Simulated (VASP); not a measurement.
# ZrIr3 (Pm-3m) in VASP: electric field gradients with PBE

Aim: the electric field gradients of ZrIr3 with PBE.

All numbers are computed with VASP 6.6.1; they aren't measurements. Logs are shortened: lines on timing, memory, paths and dates and some standing lists are left out, and cuts for length are marked.

## 1. Starting point

Symmetry: Pm-3m, No. 221, cubic system. The conventional cell has a = 3.940 Å, b = 3.940 Å, c = 3.940 Å, α = 90.00°, β = 90.00°, γ = 90.00°. Zr (site symmetry m-3m) has 12 Ir at 2.79 Å as nearest neighbours. Ir (site symmetry 4/mmm) has 4 Zr at 2.79 Å and 8 Ir at 2.79 Å as nearest neighbours.

## 2. Electric field gradients, PBE

Input file INCAR:

```
SYSTEM = ZrIr3
ALGO     = Normal         ! electronic algorithm
EDIFF    = 1E-8           ! SCF threshold, eV
ENCUT    = 520            ! plane-wave cutoff, eV
GGA      = PE             ! functional
ISIF     = 2              ! what is computed and relaxed
ISMEAR   = -1             ! smearing method
LASPH    = .TRUE.         ! aspherical terms in the spheres
LCHARG   = .FALSE.        ! write CHGCAR
LEFG     = .TRUE.       
LREAL    = .FALSE.        ! projectors in reciprocal space
LWAVE    = .FALSE.        ! write WAVECAR
NBANDS   = 28             ! bands
NELM     = 100            ! most SCF steps
PREC     = Accurate       ! precision mode
SIGMA    = 0.03           ! smearing width, eV
```

Input file KPOINTS:

```
k-points
0
G
  9 9 9
  0 0 0
```

Input file POSCAR:

```
ZrIr3
1.0
    3.9400000000      0.0000000000      0.0000000000
    0.0000000000      3.9400000000      0.0000000000
    0.0000000000      0.0000000000      3.9400000000
Zr Ir
1 3
Direct
    0.0000000000      0.0000000000      0.0000000000
    0.0000000000      0.5000000000      0.5000000000
    0.5000000000      0.0000000000      0.5000000000
    0.5000000000      0.5000000000      0.0000000000
```

Potentials or basis: VASP PAW PBE potentials, release 64 (Zr_sv, Ir).

Launch:

```
$ cat potpaw_PBE.64/Zr_sv/POTCAR potpaw_PBE.64/Ir/POTCAR > POTCAR
$ mpirun -np 1 vasp_std > vasp.out
```

OUTCAR:

```text
SYSTEM = ZrIr3
   EDIFF = 1E-8
   ENCUT = 520
   GGA = PE
   ISIF = 2
   ISMEAR = -1
   LASPH = .TRUE.
   LREAL = .FALSE.
   NELM = 100
   PREC = Accurate

 ion  position               nearest neighbor table
   1  0.000  0.000  0.000-   2 2.79   3 2.79   4 2.79   2 2.79   3 2.79   2 2.79   4 2.79   2 2.79
                             3 2.79   4 2.79   3 2.79   4 2.79
   2  0.000  0.500  0.500-   1 2.79   3 2.79   4 2.79   1 2.79   4 2.79   1 2.79   3 2.79   1 2.79
                             3 2.79   4 2.79   4 2.79   3 2.79
   3  0.500  0.000  0.500-   1 2.79   2 2.79   4 2.79   1 2.79   4 2.79   2 2.79   4 2.79   4 2.79
                             1 2.79   2 2.79   1 2.79   2 2.79
   4  0.500  0.500  0.000-   1 2.79   2 2.79   3 2.79   2 2.79   3 2.79   1 2.79   3 2.79   3 2.79
                             1 2.79   2 2.79   2 2.79   1 2.79

  LATTYP: Found a simple cubic cell.
 ALAT       =     3.9400000000

  Lattice vectors:

 A1 = (   3.9400000000,   0.0000000000,   0.0000000000)
 A2 = (   0.0000000000,   3.9400000000,   0.0000000000)
 A3 = (   0.0000000000,   0.0000000000,   3.9400000000)

Analysis of symmetry for initial positions (statically):
=====================================================================
 Subroutine PRICEL returns:
 Original cell was already a primitive cell.

 Routine SETGRP: Setting up the symmetry group for a
 simple cubic supercell.

 Subroutine GETGRP returns: Found 48 space group operations
 (whereof 48 operations were pure point group operations)
 out of a pool of 48 trial point group operations.

The static configuration has the point symmetry O_h .

Analysis of symmetry for dynamics (positions and initial velocities):
=====================================================================
 Subroutine PRICEL returns:
 Original cell was already a primitive cell.

 Routine SETGRP: Setting up the symmetry group for a
 simple cubic supercell.

 Subroutine GETGRP returns: Found 48 space group operations
 (whereof 48 operations were pure point group operations)
 out of a pool of 48 trial point group operations.

The dynamic configuration has the point symmetry O_h .

 Subroutine INISYM returns: Found 48 space group operations
 (whereof 48 operations are pure point group operations),
 and found     1 'primitive' translations

----------------------------------------------------------------------------------------

[... 140 lines left out ...]
  ---------------------------------------------------
  free energy    TOTEN  =       -38.03072887 eV

  energy without entropy =      -38.02278157  energy(sigma->0) =      -38.02675522

 E-fermi :  10.0218     XC(G=0): -13.4247

 val. band max:       10.0121256027   @ k =   0.0000   0.0000   0.0000
 cond. band min:      10.0324658173   @ k =   0.1111   0.0000   0.0000
 fundamental gap:      0.0203402146
 Fermi energy:        10.0217792076

 k-point     1 :       0.0000    0.0000    0.0000
  band No.  band energies     occupation
      1     -38.0896      2.00000
      2     -16.1933      2.00000
      3     -16.1933      2.00000
      4     -16.1933      2.00000
      5       0.9739      2.00000
      6       3.7321      2.00000
[... 733 lines left out ...]
     27      16.9060      0.00000
     28      17.0789      0.00000

 [... further k-points ...]
[... 5 lines left out ...]
  --------------------------------------------------------------------------------------
  -------------------------------------------------------------------------------------
  Total        3.1218129      3.1218129      3.1218129      0.0000000      0.0000000      0.0000000
  in kB       81.7765496     81.7765496     81.7765496      0.0000000      0.0000000      0.0000000
  external PRESSURE =      81.7765496 kB  Pullay stress =       0.0000000 kB

 VOLUME and BASIS-vectors are now :
 -----------------------------------------------------------------------------
  energy-cutoff  :      520.00
  volume of cell :       61.16
      direct lattice vectors                 reciprocal lattice vectors
     3.940000000  0.000000000  0.000000000     0.253807107  0.000000000  0.000000000
     0.000000000  3.940000000  0.000000000     0.000000000  0.253807107  0.000000000
     0.000000000  0.000000000  3.940000000     0.000000000  0.000000000  0.253807107

 POSITION                                       TOTAL-FORCE (eV/Angst)
 -----------------------------------------------------------------------------------
      0.00000      0.00000      0.00000         0.000000      0.000000      0.000000
      0.00000      1.97000      1.97000         0.000000      0.000000      0.000000
      1.97000      0.00000      1.97000         0.000000      0.000000      0.000000
      1.97000      1.97000      0.00000         0.000000      0.000000      0.000000
 -----------------------------------------------------------------------------------
    total drift:                                0.000000      0.000000     -0.000000

  FREE ENERGIE OF THE ION-ELECTRON SYSTEM (eV)
  ---------------------------------------------------
  free  energy   TOTEN  =       -38.0307288662 eV

  energy  without entropy=      -38.0227815740  energy(sigma->0) =      -38.02675522

 Electric field gradients (V/A^2)
---------------------------------------------------------------------
 ion       V_xx      V_yy      V_zz      V_xy      V_xz      V_yz
---------------------------------------------------------------------
   1       0.000     0.000     0.000     0.000    -0.000     0.000
   2     -23.342    11.671    11.671    -0.000    -0.000    -0.000
   3      11.671   -23.342    11.671     0.000    -0.000    -0.000
   4      11.671    11.671   -23.342    -0.000     0.000    -0.000
---------------------------------------------------------------------

 Electric field gradients after diagonalization (V/A^2)
 (convention: |V_zz| > |V_xx| > |V_yy|)
----------------------------------------------------------------------
 ion       V_xx      V_yy      V_zz     asymmetry (V_yy - V_xx)/ V_zz
----------------------------------------------------------------------
   1       0.000     0.000     0.000      -0.242
   2      11.671    11.671   -23.342       0.000
   3      11.671    11.671   -23.342       0.000
   4      11.671    11.671   -23.342       0.000
----------------------------------------------------------------------

           NMR quadrupolar parameters

 Cq : quadrupolar parameter    Cq=e*Q*V_zz/h
 eta: asymmetry parameters     (V_yy - V_xx)/ V_zz
 Q  : nuclear electric quadrupole moment in mb (millibarn)
----------------------------------------------------------------------
 ion       Cq(MHz)       eta       Q (mb)
----------------------------------------------------------------------
   1       0.000      -0.242       1.000
   2      -0.056       0.000       1.000
   3      -0.056       0.000       1.000
   4      -0.056       0.000       1.000
----------------------------------------------------------------------
```

OSZICAR:

```text
N       E                     dE             d eps       ncg     rms          rms(c)
DAV:   1     0.426742317968E+03    0.42674E+03   -0.18313E+04  1960   0.140E+03
DAV:   2    -0.140406966166E+02   -0.44078E+03   -0.42161E+03  1964   0.437E+02
DAV:   3    -0.386790185945E+02   -0.24638E+02   -0.23272E+02  2616   0.108E+02
DAV:   4    -0.401121976191E+02   -0.14332E+01   -0.14250E+01  2920   0.211E+01
DAV:   5    -0.401388708542E+02   -0.26673E-01   -0.26663E-01  2560   0.262E+00    0.286E+01
DAV:   6    -0.384232404991E+02    0.17156E+01   -0.46424E+00  2380   0.181E+01    0.109E+01
DAV:   7    -0.381028736912E+02    0.32037E+00   -0.93521E-01  2556   0.643E+00    0.396E+00
DAV:   8    -0.380348966503E+02    0.67977E-01   -0.27429E-01  2456   0.448E+00    0.955E-01
DAV:   9    -0.380308151283E+02    0.40815E-02   -0.10454E-02  2252   0.884E-01    0.218E-01
DAV:  10    -0.380307288030E+02    0.86325E-04   -0.14368E-03  2756   0.252E-01    0.311E-02
DAV:  11    -0.380307311719E+02   -0.23689E-05   -0.56920E-05  2308   0.571E-02    0.172E-02
DAV:  12    -0.380307295374E+02    0.16345E-05   -0.43619E-06  2568   0.158E-02    0.352E-03
DAV:  13    -0.380307287642E+02    0.77318E-06   -0.27041E-07  2364   0.401E-03    0.171E-03
DAV:  14    -0.380307288632E+02   -0.99029E-07   -0.26184E-08  1880   0.123E-03    0.388E-04
DAV:  15    -0.380307288404E+02    0.22845E-07   -0.22216E-09  1140   0.365E-04    0.147E-04
DAV:  16    -0.380307288624E+02   -0.22012E-07   -0.61907E-10  1100   0.200E-04    0.240E-05
DAV:  17    -0.380307288662E+02   -0.37480E-08   -0.19079E-10  1088   0.101E-04
   1 F= -.38030729E+02 E0= -.38026755E+02  d E =-.794729E-02
```

stdout:

```text
POSCAR found type information on POSCAR ZrIr
 POSCAR found :  2 types and       4 ions
 scaLAPACK will be used
 LDA part: xc-table for (Slater+PW92), standard interpolation
 POSCAR, INCAR and KPOINTS ok, starting setup
 FFT: planning ... GRIDC
 FFT: planning ... GRID_SOFT
 FFT: planning ... GRID
 WAVECAR not read
 entering main loop
ion   1

ion   2

ion   3

ion   4
```

Run time: 36 s. Hardware: 1 thread of Intel Xeon 6975P-C (Granite Rapids), shared host; peak memory 0.2 GiB.

Results:

| Quantity | Value |
| --- | --- |
| Free energy | -38.0307 eV |
| Pressure | 8.2 GPa |
| Band gap on the k mesh | none (metal or under the smearing width) |

Levels at points of the mesh, in eV from the Fermi level:
| k point | band 17 | band 18 | band 19 | band 20 | band 21 | band 22 | band 23 | band 24 |
| --- | --- | --- | --- | --- | --- | --- | --- | --- |
| (0.00, 0.00, 0.00) | 1.31 | 1.89 | 1.89 | 1.89 | 3.08 | 3.08 | 3.08 | 4.39 |

Electric field gradients, principal values (V/Å²):
```
atom     Vxx     Vyy      Vzz
1 Zr   0.000   0.000    0.000
2 Ir  11.671  11.671  -23.342
3 Ir  11.671  11.671  -23.342
4 Ir  11.671  11.671  -23.342
```

The run has no spin-orbit coupling, so splittings on Ir are missing.
